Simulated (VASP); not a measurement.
# CdO (Fm-3m) in VASP: notebook, part 2 of 2

VASP 6.6.1.

## 3. Relaxation of cell and atoms, PBE, target pressure 0.0001 GPa, at which the enthalpy is minimised

Contents of INCAR:

```
SYSTEM = CdO
PREC = Accurate
ENCUT = 520
EDIFF = 1E-7
ISMEAR = 0
SIGMA = 1.0
LREAL = .False.
LASPH = .True.
NELM = 60
ALGO = Normal
ISIF = 3
LWAVE = .False.
LCHARG = .False.
GGA = PE
IBRION = 2
NSW = 80
EDIFFG = -0.002
PSTRESS = 0.001
```

Contents of KPOINTS:

```
Automatic mesh
0
Gamma
  16 16 16
  0 0 0
```

Contents of POSCAR:

```
CdO                                     
1.0
    0.0000000000      2.3070171382      2.3070171382
    2.3070171382     -0.0000000000      2.3070171382
    2.3070171382      2.3070171382      0.0000000000
  Cd              O             
     1     1
Direct
     0.0000000000000000    0.0000000000000000    0.0000000000000000
     0.5000000000000000    0.5000000000000000    0.5000000000000000
```

Potentials or basis: VASP PAW PBE potentials, release 64 (Cd, O).

Started as:

```sh
cat potpaw_PBE.64/Cd/POTCAR potpaw_PBE.64/O/POTCAR > POTCAR
mpirun -np 1 vasp_std > vasp.out
```

Run time: 1.9 min. Hardware: 1 thread of Intel Xeon Platinum 8488C (Sapphire Rapids), shared host; peak memory 0.18 GiB.

Results (log left out):

* Free energy: -7.7560 eV
* Relaxed volume: 13.70 Å³/atom
* Relaxed cell: a = 3.384 Å, b = 3.384 Å, c = 3.384 Å, α = 60.00°, β = 60.00°, γ = 60.00°
* Space group after relaxing (to 0.05 Å): Fm-3m (No. 225)
* Energy change on relaxing (the enthalpy is what falls): -72.0 meV/atom
* Ionic steps: 18
* Pressure after relaxing: 0.0 GPa
* Band gap on the k mesh: none (metal or under the smearing width)

Step by step:
| step | energy change (eV) | largest force (eV/Å) | pressure (GPa) | volume (Å³) |
| --- | --- | --- | --- | --- |
| 1 | 0.0000 | 0.0000 | 18.01 | 24.56 |
| 2 | -0.0705 | 0.0000 | -9.08 | 29.80 |
| 3 | -0.1440 | 0.0000 | -0.06 | 27.41 |
| 4 | -0.1440 | 0.0000 | 0.21 | 27.35 |
| 5 | -0.1440 | 0.0000 | 0.23 | 27.35 |
| 6 | -0.1440 | 0.0000 | 0.20 | 27.35 |
| 7 | -0.1440 | 0.0000 | 0.20 | 27.35 |
| 8 | -0.1440 | 0.0000 | 0.20 | 27.35 |
| 9 | -0.1440 | 0.0000 | 0.20 | 27.35 |
| 10 | -0.1440 | 0.0000 | 0.20 | 27.35 |
| 11 | -0.1440 | 0.0000 | 0.20 | 27.35 |
| 12 | -0.1440 | 0.0000 | 0.19 | 27.35 |
| 13 | -0.1440 | 0.0000 | 0.18 | 27.35 |
| 14 | -0.1440 | 0.0000 | 0.16 | 27.36 |
| 15 | -0.1440 | 0.0000 | 0.13 | 27.37 |
| 16 | -0.1440 | 0.0000 | 0.06 | 27.38 |
| 17 | -0.1440 | 0.0000 | -0.09 | 27.41 |
| 18 | -0.1440 | 0.0000 | 0.00 | 27.39 |

Final structure:
```cif
data_structure
_symmetry_space_group_name_H-M 'P 1'
_symmetry_Int_Tables_number 1
_cell_length_a 3.3836
_cell_length_b 3.3836
_cell_length_c 3.3836
_cell_angle_alpha 60.000
_cell_angle_beta 60.000
_cell_angle_gamma 60.000
_cell_volume 27.39
loop_
_atom_site_label
_atom_site_type_symbol
_atom_site_fract_x
_atom_site_fract_y
_atom_site_fract_z
_atom_site_occupancy
Cd1 Cd 0.00000 0.00000 0.00000 1
O1 O 0.50000 0.50000 0.50000 1
```

Levels at points of the mesh, in eV from the Fermi level:
| k point | band 6 | band 7 | band 8 | band 9 | band 10 | band 11 | band 12 | band 13 |
| --- | --- | --- | --- | --- | --- | --- | --- | --- |
| (0.00, 0.00, 0.00) | -7.36 | -2.16 | -2.16 | -2.16 | -1.54 | 13.89 | 15.65 | 15.65 |
| (0.50, 0.00, 0.00) | -7.14 | -4.69 | -1.02 | -1.02 | 3.41 | 5.92 | 10.67 | 10.67 |
| (0.50, 0.50, 0.00) | -6.78 | -4.96 | -3.07 | -3.07 | 2.66 | 7.31 | 10.02 | 11.89 |

Caveat: the cell is relaxed towards a set pressure, so the enthalpy falls and the energy may rise; this crystal is a semiconductor, whose small gap the functional closes, so the metal is an error of the method.

## 4. Relaxation of cell and atoms, PBE, target pressure 0.0001 GPa, at which the enthalpy is minimised

This run uses another cell than the first one, of 13.70 Å³/atom, 1.117 times its volume.

INCAR is that of step 3.

KPOINTS is that of step 3.

Contents of POSCAR:

```
CdO                                     
1.0
   -0.0000000000      2.3925929149      2.3925929149
    2.3925929149      0.0000000000      2.3925929149
    2.3925929149      2.3925929149      0.0000000000
  Cd              O             
     1     1
Direct
     0.0000000000000000    0.0000000000000000    0.0000000000000000
     0.5000000000000000    0.5000000000000000    0.5000000000000000
```

Started as:

```sh
cat potpaw_PBE.64/Cd/POTCAR potpaw_PBE.64/O/POTCAR > POTCAR
mpirun -np 1 vasp_std > vasp.out
```

It took 59 s on 1 thread of Intel Xeon Platinum 8488C (Sapphire Rapids), shared host; peak memory 0.2 GiB.

Results (log left out):

| Item | Value |
| --- | --- |
| Free energy | -7.7601 eV |
| Relaxed volume | 13.72 Å³/atom |
| Relaxed cell | a = 3.386 Å, b = 3.386 Å, c = 3.386 Å, α = 60.00°, β = 60.00°, γ = 60.00° |
| Space group after relaxing (to 0.05 Å) | Fm-3m (No. 225) |
| Energy change on relaxing (the enthalpy is what falls) | -0.0 meV/atom |
| Ionic steps | 3 |
| Pressure after relaxing | 0.0 GPa |
| Band gap on the k mesh | none (metal or under the smearing width) |

Final structure:
```xyz
2
Lattice="0.0000 2.3942 2.3942 2.3942 0.0000 2.3942 2.3942 2.3942 0.0000" Properties=species:S:1:pos:R:3 pbc="T T T"
Cd    0.0000    0.0000    0.0000
O     2.3942    2.3942    2.3942
```

Levels at points of the mesh, in eV from the Fermi level:
```csv
k point,band 7,band 8,band 9,band 10,band 11,band 12
"(0.00, 0.00, 0.00)",-2.15,-2.15,-2.15,-1.54,13.89,15.64
"(0.50, 0.00, 0.00)",-4.68,-1.02,-1.02,3.41,5.90,10.66
"(0.50, 0.50, 0.00)",-4.95,-3.06,-3.06,2.65,7.30,10.01
```

Caveat: the cell is relaxed towards a set pressure, so the enthalpy falls and the energy may rise; this crystal is a semiconductor, whose small gap the functional closes, so the metal is an error of the method.

## 5. Relaxation of cell and atoms, PBE, target pressure 150 GPa, at which the enthalpy is minimised

This run uses another cell than the first one, of 9.48 Å³/atom, 0.773 times its volume.

Edit INCAR of step 4 so:

```diff
@@ -17,2 +17,2 @@
 EDIFFG = -0.002
-PSTRESS = 0.001
+PSTRESS = 1500
```

KPOINTS is that of step 4.

Contents of POSCAR:

```
CdO                                     
1.0
   -0.0000000000      2.1162927844      2.1162927844
    2.1162927844      0.0000000000      2.1162927844
    2.1162927844      2.1162927844     -0.0000000000
  Cd              O             
     1     1
Direct
     0.0000000000000000    0.0000000000000000    0.0000000000000000
     0.5000000000000000    0.5000000000000000    0.5000000000000000
```

Started as:

```sh
cat potpaw_PBE.64/Cd/POTCAR potpaw_PBE.64/O/POTCAR > POTCAR
mpirun -np 1 vasp_std > vasp.out
```

Wall time 57 s (1 thread of Intel Xeon Platinum 8488C (Sapphire Rapids), shared host); peak memory 0.18 GiB.

It converged, with:

| Item | Value |
| --- | --- |
| Free energy | -4.7955 eV |
| Relaxed volume | 8.94 Å³/atom |
| Relaxed cell | a = 2.935 Å, b = 2.935 Å, c = 2.935 Å, α = 60.00°, β = 60.00°, γ = 60.00° |
| Space group after relaxing (to 0.05 Å) | Fm-3m (No. 225) |
| Energy change on relaxing (the enthalpy is what falls) | +437.7 meV/atom |
| Ionic steps | 5 |
| Pressure after relaxing | 150.0 GPa |
| Band gap on the k mesh | none (metal or under the smearing width) |

The path:
| step | energy change (eV) | largest force (eV/Å) | pressure (GPa) | volume (Å³) |
| --- | --- | --- | --- | --- |
| 1 | 0.0000 | 0.0000 | 112.50 | 18.96 |
| 2 | 8.6711 | 0.0000 | 489.13 | 13.50 |
| 3 | 0.7559 | 0.0000 | 144.92 | 18.01 |
| 4 | 0.8445 | 0.0000 | 148.69 | 17.91 |
| 5 | 0.8754 | 0.0000 | 150.03 | 17.88 |

Final structure:
```xyz
2
Lattice="0.0000 2.0755 2.0755 2.0755 0.0000 2.0755 2.0755 2.0755 0.0000" Properties=species:S:1:pos:R:3 pbc="T T T"
Cd    0.0000    0.0000    0.0000
O     2.0755    2.0755    2.0755
```

Levels at points of the mesh, in eV from the Fermi level:
| k point | band 6 | band 7 | band 8 | band 9 | band 10 | band 11 | band 12 | band 13 |
| --- | --- | --- | --- | --- | --- | --- | --- | --- |
| (0.00, 0.00, 0.00) | -8.78 | -4.52 | -4.52 | -4.52 | -0.69 | 13.69 | 18.55 | 18.55 |
| (0.50, 0.00, 0.00) | -8.16 | -5.94 | -1.09 | -1.09 | 3.10 | 8.89 | 12.42 | 12.42 |
| (0.50, 0.50, 0.00) | -7.81 | -6.62 | -5.97 | -5.97 | 4.33 | 8.85 | 11.47 | 15.57 |

Caveat: the cell is relaxed towards a set pressure, so the enthalpy falls and the energy may rise; this crystal is a semiconductor, whose small gap the functional closes, so the metal is an error of the method.

## 6. Relaxation of cell and atoms, PBE, target pressure 150 GPa, at which the enthalpy is minimised

This run uses another cell than the first one, of 8.94 Å³/atom, 0.729 times its volume.

INCAR is that of step 5.

KPOINTS is that of step 5.

Contents of POSCAR:

```
CdO                                     
1.0
    0.0000000000      2.0754878340      2.0754878340
    2.0754878340      0.0000000000      2.0754878340
    2.0754878340      2.0754878340      0.0000000000
  Cd              O             
     1     1
Direct
     0.0000000000000000    0.0000000000000000    0.0000000000000000
     0.5000000000000000    0.5000000000000000    0.5000000000000000
```

Potentials or basis: VASP PAW PBE potentials, release 64 (Cd, O).

Started as:

```sh
cat potpaw_PBE.64/Cd/POTCAR potpaw_PBE.64/O/POTCAR > POTCAR
mpirun -np 1 vasp_std > vasp.out
```

Wall time 29 s (1 thread of Intel Xeon Platinum 8488C (Sapphire Rapids), shared host); peak memory 0.17 GiB.

The run converged. Its results:

```yaml
Free_energy: -4.7949 eV
Energy_change_on_relaxing_the_enthalpy_is_what_falls: -0.6 meV/atom
Ionic_steps: 3
Pressure_after_relaxing: 150.0 GPa
Band_gap_on_the_k_mesh: none (metal or under the smearing width)
```

Step by step:
| step | energy change (eV) | largest force (eV/Å) | pressure (GPa) | volume (Å³) |
| --- | --- | --- | --- | --- |
| 1 | 0.0000 | 0.0000 | 150.06 | 17.88 |
| 2 | -0.0084 | 0.0000 | 149.70 | 17.89 |
| 3 | -0.0013 | 0.0000 | 150.02 | 17.88 |

Final structure:
```
Cd O
1.0
     0.00000    2.07554    2.07554
     2.07554    0.00000    2.07554
     2.07554    2.07554    0.00000
Cd O
1 1
Direct
  0.00000 0.00000 0.00000
  0.50000 0.50000 0.50000
```

Levels at points of the mesh, in eV from the Fermi level:
```tsv
k point	band 6	band 7	band 8	band 9	band 10	band 11	band 12	band 13
(0.00, 0.00, 0.00)	-8.78	-4.52	-4.52	-4.52	-0.69	13.69	18.55	18.55
(0.50, 0.00, 0.00)	-8.16	-5.94	-1.09	-1.09	3.10	8.89	12.42	12.42
(0.50, 0.50, 0.00)	-7.81	-6.62	-5.97	-5.97	4.33	8.85	11.47	15.57
```

Caveat: the cell is relaxed towards a set pressure, so the enthalpy falls and the energy may rise; this crystal is a semiconductor, whose small gap the functional closes, so the metal is an error of the method.

## 7. The runs side by side

| cell | target pressure | gap on the mesh (eV) | pressure (GPa) |
| --- | --- | --- | --- |
| relaxed to 18 GPa | 18 GPa | none | 18.0 |
| relaxed to 0.0001 GPa | 0.0001 GPa | none | 0.0 |
| relaxed to 150 GPa | 150 GPa | none | 150.0 |

Alike in all rows: task relaxation of cell and atoms; level PBE; potentials or basis VASP PAW PBE potentials, release 64 (Cd, O); no spin polarisation; k mesh 16 × 16 × 16; cutoff (eV) 520; smearing gaussian 1 eV.

Caveats: the cell is relaxed towards a set pressure, so the enthalpy falls and the energy may rise; this crystal is a semiconductor, whose small gap the functional closes, so the metal is an error of the method.

Absolute energies hang on the potentials; compare differences alone.
